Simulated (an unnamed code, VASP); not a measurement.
**One calculation of HgSe, two programs**

```xyz
6
Lattice="3.7238 -2.1499 0.0013 3.7238 2.1499 0.0013 -0.0036 0.0000 9.8056" Properties=species:S:1:pos:R:3 pbc="T T T"
Hg    3.7238    0.8529    0.0013
Hg    1.1215    0.6496    6.5375
Hg    6.3224    0.6496    3.2708
Se    3.7220    0.0584    4.9042
Se    5.5351   -1.1030    1.6363
Se    1.9088   -1.1030    8.1721
```

Measurements of this composition are mostly on another form, of space group No. 216.

Alike in both runs: task single point; functional PBE; k mesh 6 × 6 × 2; no spin polarisation.

|  | VASP | unnamed code |
| --- | --- | --- |
| version | VASP 6.6.1 | unnamed code |
| potentials or method | VASP PAW PBE potentials, release 64 (Hg, Se) | plane waves, PAW |
| plane-wave cutoff (eV) | 520 | 420 |
| occupations | gaussian, width 0.01 eV | fixed |
| valence electrons in the cell | 54 | 108 |

|  | VASP | unnamed code | unnamed code less VASP |
| --- | --- | --- | --- |
| gap on the k mesh at the Fermi level (eV) | 0.84 | 0.85 | +0.012 |
| pressure (GPa) | 3.3 | 2.9 | -0.39 |
| largest component of the traceless stress (GPa) | 0.14 | 0.07 | -0.069 |
| rms of the force components (eV/Å) | 0.097 | 0.066 | -0.0302 |

Atom by atom the forces differ by 0.030 eV/Å (rms over components). The two sets of potentials don't hold the same shells in valence. The unnamed code warned: «structure_snapped_to_symmetry».

Caveats: spin-orbit coupling is left out, which moves the levels of the heavy elements. A k mesh can miss the band edges.

How long it took:

- unnamed code: 7.2 s of wall time on 4 threads of an Arm Neoverse N1, started by `dft run input.yaml --threads 4 --pin off --max-ram 4608MiB --backend cpu --events-out ev --progress --plain --runs-dir out`.

Each run was timed once on a shared host, so it is rough. A run may also have computed things that aren't shown. The unnamed code was a development build.
